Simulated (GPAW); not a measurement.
# PrO2 (Fm-3m) in GPAW: further runs

The runs below take PrO2 through band structure, equation of state, with PBE+U, PBE, PBE+D3.

Program: GPAW 26.7.0. These are calculated values, not measurements. Logs are shortened: lines on timing, memory, paths and dates and some standing lists are left out, and cuts for length are marked. The log counts tension as positive stress, the text compression.

**What was measured.**

From “Strengths of covalent bonds in LnO2 determined from O K-edge XANES spectra using a Hubbard model”, 2023, pmc:10646950, for a powder of PrO2: band gap 2 ± 0.05 eV (optical).

How close the calculation comes is told below.

### 1 The crystal as given

It takes space group Fm-3m (No. 225, cubic). The conventional cell has a = 5.381 Å, b = 5.381 Å, c = 5.381 Å, α = 90.00°, β = 90.00°, γ = 90.00°. Pr (site symmetry m-3m) has 8 O at 2.33 Å as nearest neighbours. O (site symmetry -43m) is surrounded by 4 Pr at 2.33 Å.

### 2 Band structure, PBE+U, collinear spin, ferromagnetic start

Contents of run.py:

```python
from ase.dft.bandgap import bandgap
from ase.io import read, write
from ase.units import GPa
from gpaw import GPAW, PW

atoms = read('PrO2.xyz')
atoms.set_initial_magnetic_moments([2.0, 0.0, 0.0])

calc = GPAW(mode=PW(800),
            xc='PBE',
            kpts={'size': (6, 6, 6), 'gamma': True},
            occupations={'name': 'fermi-dirac', 'width': 0.05},
            setups={'Pr': ':f,6.0'},
            nbands=27,
            convergence={'density': 1e-05, 'energy': 1e-05},
            maxiter=150,
            txt='gpaw.txt')
atoms.calc = calc
energy = atoms.get_potential_energy()
forces = atoms.get_forces()
stress = atoms.get_stress()
calc.write('gs.gpw')
write('result.traj', atoms)
print(f'Energy: {energy:.6f} eV')
print('Forces (eV/A):')
print(forces.round(4))
print('Stress (GPa):', (stress / GPa).round(3))
print('Moments:', calc.get_magnetic_moments().round(3))
print('Fermi level:', round(calc.get_fermi_level(), 4), 'eV')
print(f'Gap: {bandgap(calc)[0]:.4f} eV, direct: {bandgap(calc, direct=True)[0]:.4f} eV')

path = atoms.cell.bandpath('GXWKGLUWLK,UX', npoints=80, eps=1e-4)
bs_calc = calc.fixed_density(kpts=path, symmetry='off', nbands=39,
                             convergence={'bands': 'CBM+6.0', 'eigenstates': 1e-6}, txt='bands.txt')
bs = bs_calc.band_structure()
bs.write('bs.json')
print(f'Gap on the path: {bandgap(bs_calc)[0]:.4f} eV')
```

Contents of PrO2.xyz:

```xyz
3
Lattice="0.0000000000 2.6905000000 2.6905000000 2.6905000000 0.0000000000 2.6905000000 2.6905000000 2.6905000000 0.0000000000" Properties=species:S:1:pos:R:3 pbc="T T T"
Pr     0.0000000000      0.0000000000      0.0000000000
O      4.0357500000      4.0357500000      4.0357500000
O      1.3452500000      1.3452500000      1.3452500000
```

Potentials or basis: GPAW PAW data sets (gpaw-data 1.2.1), pw.

The run is started by

```bash
OMP_NUM_THREADS=1 python run.py
```

gpaw.txt:

```text
__  _  _
 | _ |_)|_||  |
 |__||  | ||/\| - 26.7.0

Input parameters:
  mode=PW(ecut=800.0),
  convergence={'density': 1e-05, 'energy': 1e-05},
  kpts=MonkhorstPack(size=(6, 6, 6), gamma=True),
  maxiter=150,
  nbands=27,
  occupations=Occupations(name='fermi-dirac', width=0.05),
  setups={'Pr': ':f,6.0'},
  xc=XC(name='PBE')

Diagonalizing LCAO Hamiltonian
Converting LCAO to pw mode

                    O

           O

       Pr

Atoms  # Å, Bohr magnetons
|   | symbol |        x |        y |        z |    initial magnetic moments |
|---|--------|----------|----------|----------|-----------------------------|
| 0 |     Pr | 0.000000 | 0.000000 | 0.000000 | ( 0.0000,  0.0000,  2.0000) |
| 1 |      O | 4.035750 | 4.035750 | 4.035750 | ( 0.0000,  0.0000,  0.0000) |
| 2 |      O | 1.345250 | 1.345250 | 1.345250 | ( 0.0000,  0.0000,  0.0000) |

Unit cell  # Å
| periodic |        x |        y |        z |  lengths |    angles |
|----------|----------|----------|----------|----------|-----------|
|      yes | 0.000000 | 2.690500 | 2.690500 | 3.804942 | 60.000000 |
|      yes | 2.690500 | 0.000000 | 2.690500 | 3.804942 | 60.000000 |
|      yes | 2.690500 | 2.690500 | 0.000000 | 3.804942 | 60.000000 |

Number of symmetries: 48
Symmetry operations  # r_c * U_cc + t_c -> r_c
|    | kind |            matrix            |
|----|------|------------------------------|
|  0 |  σ   |  1, 0, 0,  1, 0,-1,  1,-1, 0 |
|  1 |  C2  |  1, 0, 0,  1,-1, 0,  1, 0,-1 |
|  2 |  E   |  1, 0, 0,  0, 1, 0,  0, 0, 1 |
|  3 |  σ   |  1, 0, 0,  0, 0, 1,  0, 1, 0 |
|  4 |  C4  |  1, 0,-1,  1, 0, 0,  1,-1, 0 |
|  5 |  S6  |  1, 0,-1,  1,-1, 0,  1, 0, 0 |
|  6 |  σ   |  1, 0,-1,  0, 1,-1,  0, 0,-1 |
|  7 |  C3  |  1, 0,-1,  0, 0,-1,  0, 1,-1 |
|  8 |  S6  |  1,-1, 0,  1, 0, 0,  1, 0,-1 |
|  9 |  C4  |  1,-1, 0,  1, 0,-1,  1, 0, 0 |
| 10 |  C3  |  1,-1, 0,  0,-1, 1,  0,-1, 0 |
| 11 |  σ   |  1,-1, 0,  0,-1, 0,  0,-1, 1 |
| 12 |  σ   |  0, 1, 0,  1, 0, 0,  0, 0, 1 |
| 13 |  C4  |  0, 1, 0,  0, 1,-1, -1, 1, 0 |
| 14 |  C3  |  0, 1, 0,  0, 0, 1,  1, 0, 0 |
| 15 |  S6  |  0, 1, 0, -1, 1, 0,  0, 1,-1 |
| 16 |  C2  |  0, 1,-1,  1, 0,-1,  0, 0,-1 |
| 17 |  σ   |  0, 1,-1,  0, 1, 0, -1, 1, 0 |
| 18 |  S4  |  0, 1,-1,  0, 0,-1,  1, 0,-1 |
| 19 |  C4  |  0, 1,-1, -1, 1, 0,  0, 1, 0 |
| 20 |  C3  |  0, 0, 1,  1, 0, 0,  0, 1, 0 |
| 21 |  σ   |  0, 0, 1,  0, 1, 0,  1, 0, 0 |
| 22 |  S6  |  0, 0, 1,  0,-1, 1, -1, 0, 1 |
| 23 |  C4  |  0, 0, 1, -1, 0, 1,  0,-1, 1 |
| 24 |  S4  |  0, 0,-1,  1, 0,-1,  0, 1,-1 |
| 25 |  C3  |  0, 0,-1,  0, 1,-1,  1, 0,-1 |
| 26 |  C2  |  0, 0,-1,  0,-1, 0, -1, 0, 0 |
| 27 |  S6  |  0, 0,-1, -1, 0, 0,  0,-1, 0 |
| 28 |  S4  |  0,-1, 1,  1,-1, 0,  0,-1, 0 |
| 29 |  C4  |  0,-1, 1,  0, 0, 1, -1, 0, 1 |
| 30 |  C2  |  0,-1, 1,  0,-1, 0,  1,-1, 0 |
| 31 |  σ   |  0,-1, 1, -1, 0, 1,  0, 0, 1 |
| 32 |  C3  |  0,-1, 0,  1,-1, 0,  0,-1, 1 |
| 33 |  S6  |  0,-1, 0,  0, 0,-1, -1, 0, 0 |
| 34 |  S4  |  0,-1, 0,  0,-1, 1,  1,-1, 0 |
| 35 |  C2  |  0,-1, 0, -1, 0, 0,  0, 0,-1 |
| 36 |  C2  | -1, 1, 0,  0, 1, 0,  0, 1,-1 |
| 37 |  S6  | -1, 1, 0,  0, 1,-1,  0, 1, 0 |
| 38 |  S4  | -1, 1, 0, -1, 0, 1, -1, 0, 0 |
| 39 |  C3  | -1, 1, 0, -1, 0, 0, -1, 0, 1 |
| 40 |  S6  | -1, 0, 1,  0, 0, 1,  0,-1, 1 |
| 41 |  C2  | -1, 0, 1,  0,-1, 1,  0, 0, 1 |
| 42 |  C3  | -1, 0, 1, -1, 1, 0, -1, 0, 0 |
| 43 |  S4  | -1, 0, 1, -1, 0, 0, -1, 1, 0 |
| 44 |  C2  | -1, 0, 0,  0, 0,-1,  0,-1, 0 |
| 45 |  i   | -1, 0, 0,  0,-1, 0,  0, 0,-1 |
| 46 |  σ   | -1, 0, 0, -1, 1, 0, -1, 0, 1 |
| 47 |  C2  | -1, 0, 0, -1, 0, 1, -1, 1, 0 |

BZ-sampling:
  Number of BZ points: 216
  Number of IBZ points: 16

  Monkhorst-Pack size: [6, 6, 6]
  Monkhorst-Pack shift: [0.08333333333333333, 0.08333333333333333, 0.08333333333333333]

K-points  # in reciprocal-cell coordinates
|     |                                coordinates |     weight |
|-----|--------------------------------------------|------------|
|   0 | (  0.00000000,   0.00000000,   0.00000000) | 0.00462963 |
|   1 | (  0.16666667,   0.16666667,   0.00000000) | 0.02777778 |
|   2 | (  0.16666667,   0.16666667,   0.16666667) | 0.03703704 |
|   3 | (  0.33333333,   0.16666667,   0.16666667) | 0.05555556 |
|   4 | (  0.33333333,   0.33333333,  -0.33333333) | 0.05555556 |
|   5 | (  0.33333333,   0.33333333,   0.00000000) | 0.02777778 |
|   6 | (  0.33333333,   0.33333333,   0.16666667) | 0.11111111 |
|   7 | (  0.33333333,   0.33333333,   0.33333333) | 0.03703704 |
|   8 | (  0.50000000,   0.33333333,  -0.33333333) | 0.11111111 |
|   9 | (  0.50000000,   0.33333333,  -0.16666667) | 0.05555556 |
| ... |                                            |            |
|  15 | (  0.50000000,   0.50000000,   0.50000000) | 0.01851852 |

Plane wave coefficients: 2044
Cutoff: 800.0 eV

Spin-components: 2 (collinear spins)
Bands:           27
Projectors:      18
Spin-degeneracy: 1
Datatype:        complex128

Parallelization:
  kpt:    1
  domain: 1
  band:   1

Density:
  Valence electrons: 25.0
  Components: 2
  Grid points: [25 25 25]
  Charge: 0.0  # |e|

Potential:
  Grid points: [25 25 25]

species:
  Pr:
    name:    Praseodymium
    Z:       59.0
    valence: 13
    core:    46
    charge:  0.0  # [|e|]
    Hubbard: {U: 6.0,  # eV
              l: 3,
              scale: True}
    compensation charges:
      type: gauss
      rc: 0.35  # [Å]
      lmax: 2
    cutoffs:
      filter: 1.17  # [Å]
      core: 2.12  # [Å]
    projectors
    | kind |    occ | energy [eV] | rcut [Å] |
    |------|--------|-------------|----------|
    |   5s |  2.000 |     -39.028 |    1.164 |
    |   6s |  2.000 |      -3.462 |    1.164 |
    |   5p |  6.000 |     -21.474 |    1.164 |
    |   6p |  0.000 |      -1.245 |    1.164 |
    |   5d |  0.000 |      -2.024 |    1.164 |
    |   4f |  3.000 |      -1.247 |    1.164 |
    |    d |        |      25.188 |    1.164 |
    |    f |        |      25.964 |    1.164 |

    Using partial waves for Pr as LCAO basis

  O:
    name:    Oxygen
    Z:       8.0
    valence: 6
    core:    2
    charge:  0.0  # [|e|]
    compensation charges:
      type: gauss
      rc: 0.21  # [Å]
      lmax: 2
    cutoffs:
      filter: 1.17  # [Å]
      core: 0.83  # [Å]
    projectors
    | kind |    occ | energy [eV] | rcut [Å] |
    |------|--------|-------------|----------|
    |   2s |  2.000 |     -23.961 |    0.688 |
    |   2p |  4.000 |      -9.029 |    0.598 |
    |    s |        |       3.251 |    0.688 |
    |    p |        |      18.182 |    0.598 |
    |    d |        |       0.000 |    0.619 |

    Using partial waves for O as LCAO basis

Reference energy: -255441.251791  # eV

eigensolver:
  PPCG
  Converge bands: occupied
  niter=2

density mixing:
  MSR1-Mixer
  Pratt-step length: 0.05
  Maximum mixing coefficient: 0.75
  Old densities: 10
  SVD Regularization: 0.005
  Good broyden scale: 1.0
  Trust region scale: 1.0
  Backstep threshold: 4.0
  History deletion threshold: 6.0
  Fourier metric: weight=20.0, sigma=0.015

occupation numbers:
  Fermi-Dirac:
    width: 0.0500  # eV

poisson solver:
  ecut: 6400.0  # eV

xc functional:
  name: PBE with 2 nearest neighbor stencil

convergence criteria:
- Maximum integral of absolute [dens]ity change: 1e-05 electrons / valence electron
- Maximum [total energy] change in last 3 cyles: 1e-05 eV / valence electron
- Maximum integral of absolute [eigenst]ate change: 4e-08 eV^2 / valence electron
maximum number of iterations: 150

SCF iterations
|iter     | |      energy | eigst |  dens |  magmom |
|---------|-|-------------|-------|-------|---------|
|iter:   1| |  -37.853474 | +0.16 |       |  +2.0014|
|iter:   2| |  -31.746719 | -1.56 | -0.55 |  +1.9089|
|iter:   3| |  -63.933998 | +0.88 | -0.60 |  +1.2665|
|iter:   4| |  -22.540258 | -0.26 | -0.04 |  +1.1492|
|iter:   5| |  -21.996119 | -2.21 | -1.04 |  +1.0923|
|iter:   6| |  -21.614038 | -1.57 | -1.13 |  +1.0005|
|iter:   7| |  -21.602374 | -3.00 | -1.39 |  +0.9905|
|iter:   8| |  -21.459107 | -2.16 | -1.46 |  +0.9926|
|iter:   9| |  -21.598506 | -2.50 | -1.68 |  +0.9791|
|iter:  10| |  -21.558150 | -2.13 | -1.50 |  +0.9792|
|iter:  11| |  -21.565566 | -2.33 | -1.37 |  +0.9822|
|iter:  12| |  -21.513358 | -2.76 | -1.59 |  +0.9901|
|iter:  13| |  -21.522195 | -4.12 | -1.98 |  +0.9967|
|iter:  14| |  -21.523171 | -3.88 | -2.04 |  +1.0027|
|iter:  15| |  -21.522816 | -4.60 | -2.53 |  +1.0015|
|iter:  16| |  -21.522821 | -6.46 | -4.07 |  +1.0005|
|iter:  17| |  -21.522825c| -7.64c| -4.39 |  +0.9999|
|iter:  18| |  -21.522825c| -7.65c| -4.65 |  +1.0000|
|iter:  19| |  -21.522824c| -8.40c| -5.28c|  +1.0000|

Converged in 19 steps
Energy contributions relative to reference atoms: (reference = -255441.251791)

Energy contributions:
  Kinetic:         -68.711386
  Coulomb:          49.381763
  Zero:              5.038377
  External:          0.000000
  Xc:               -7.216142
  Entropy:          -0.030871
  Spinorbit:         0.000000
  ----------------------------
  Free energy:     -21.538260
  Extrapolated:    -21.522824

dipole moment: (-34.913862, -34.913862, -34.913862)  # |e|*Ang

Total magnetic moment: (0.000000, 0.000000, 1.000000)

Local magnetic moments
|        x |        y |         z |
|----------|----------|-----------|
| 0.000000 | 0.000000 |  1.466637 |  # Pr   0
| 0.000000 | 0.000000 | -0.174063 |  # O    1
| 0.000000 | 0.000000 | -0.174063 |  # O    2

Fermi level: 9.325
Eigenvalues  # (at kpt = [0.000, 0.000, 0.000])
| band index |      eig [eV] | occ [0-1] |      eig [eV] | occ [0-1] |
|------------|---------------|-----------|---------------|-----------|
|          0 |       -25.854 |     1.000 |       -25.161 |     1.000 |
|        ... |               |           |               |           |
|          4 |        -7.032 |     1.000 |        -6.498 |     1.000 |
|          5 |        -6.422 |     1.000 |        -6.498 |     1.000 |
|          6 |         4.863 |     1.000 |         4.611 |     1.000 |
|          7 |         4.863 |     1.000 |         4.611 |     1.000 |
|          8 |         4.863 |     1.000 |         4.611 |     1.000 |
|          9 |         7.746 |     1.000 |         8.242 |     1.000 |
[... 8 lines left out ...]
|         18 |        12.659 |     0.000 |        14.217 |     0.000 |
|         19 |        14.567 |     0.000 |        14.942 |     0.000 |
|        ... |               |           |               |           |
|         26 |        24.601 |     0.000 |        24.868 |     0.000 |

No gap
No difference between direct/indirect transitions

Forces  # eV/Ang
|       x |        y |        z |
|---------|----------|----------|
| 0.00000 | -0.00000 | -0.00000 |  # Pr   0
| 0.00000 |  0.00000 |  0.00000 |  # O    1
| 0.00000 |  0.00000 |  0.00000 |  # O    2

Stress tensor  # eV/Ang^3
|         x |         y |         z |
|-----------|-----------|-----------|
| -0.070984 | -0.000000 |  0.000000 |
| -0.000000 | -0.070984 |  0.000000 |
|  0.000000 |  0.000000 | -0.070984 |

# Writing to gs.gpw (mode='')
```

It took 1.7 min on 1 thread of Intel Xeon Platinum 8488C (Sapphire Rapids), shared host; peak memory 0.52 GiB.

Results:

| Quantity | Value |
| --- | --- |
| Free energy | -21.5383 eV |
| Pressure | 11.4 GPa |
| Band gap along the path | none (metal or under the smearing width) |
| Net moment | 1.00 μB per cell |
| Site moments | Pr +1.47; O -0.17 μB |

Levels at the corners of the path, in eV from the Fermi level:
Spin up:
```tsv
point	band 9	band 10	band 11	band 12	band 13	band 14	band 15	band 16	band 17	band 18
Γ	-4.46	-1.58	-1.58	-1.58	1.08	1.08	1.08	3.20	3.20	3.20
X	-1.84	-1.28	-1.28	-0.75	-0.12	-0.12	-0.10	2.90	3.35	3.35
W	-1.63	-1.63	-1.15	-0.88	-0.25	-0.08	-0.08	3.16	3.16	3.28
K	-1.95	-1.90	-0.94	-0.91	-0.24	-0.05	0.01	3.04	3.26	3.30
Γ	-4.46	-1.58	-1.58	-1.58	1.08	1.08	1.08	3.20	3.20	3.20
L	-1.80	-1.78	-1.50	-1.50	-0.22	0.34	0.34	3.21	3.28	3.28
U	-1.95	-1.90	-0.94	-0.91	-0.24	-0.05	0.01	3.04	3.26	3.30
W	-1.63	-1.63	-1.15	-0.88	-0.25	-0.08	-0.08	3.16	3.16	3.28
L	-1.80	-1.78	-1.50	-1.50	-0.22	0.34	0.34	3.21	3.28	3.28
K	-1.95	-1.90	-0.94	-0.91	-0.24	-0.05	0.01	3.04	3.26	3.30
U	-1.95	-1.90	-0.94	-0.91	-0.24	-0.05	0.01	3.04	3.26	3.30
X	-1.84	-1.28	-1.28	-0.75	-0.12	-0.12	-0.10	2.90	3.35	3.35
```
Spin down:
```csv
point,band 9,band 10,band 11,band 12,band 13,band 14,band 15,band 16
Γ,-4.71,-1.08,-1.08,-1.08,4.07,4.19,4.19,4.19
X,-1.99,-1.64,-1.64,-1.07,3.84,4.22,4.22,4.39
W,-1.85,-1.85,-1.51,-1.21,4.09,4.09,4.11,4.25
K,-2.22,-2.08,-1.26,-1.15,3.99,4.12,4.21,4.22
Γ,-4.71,-1.08,-1.08,-1.08,4.07,4.19,4.19,4.19
L,-2.14,-2.01,-1.42,-1.42,3.87,4.13,4.13,4.20
U,-2.22,-2.08,-1.26,-1.15,3.99,4.12,4.21,4.22
W,-1.85,-1.85,-1.51,-1.21,4.09,4.09,4.11,4.25
L,-2.14,-2.01,-1.42,-1.42,3.87,4.13,4.13,4.20
K,-2.22,-2.08,-1.26,-1.15,3.99,4.12,4.21,4.22
U,-2.22,-2.08,-1.26,-1.15,3.99,4.12,4.21,4.22
X,-1.99,-1.64,-1.64,-1.07,3.84,4.22,4.22,4.39
```

Caveat: one-centre terms of the f shell are cut off; the magnetic or orbital state may not be the lowest; spin-orbit coupling is left out, which moves the levels of the heavy elements. The state reached can hang on the start; a lower one may exist.

(Continued in part 2 of 3.)
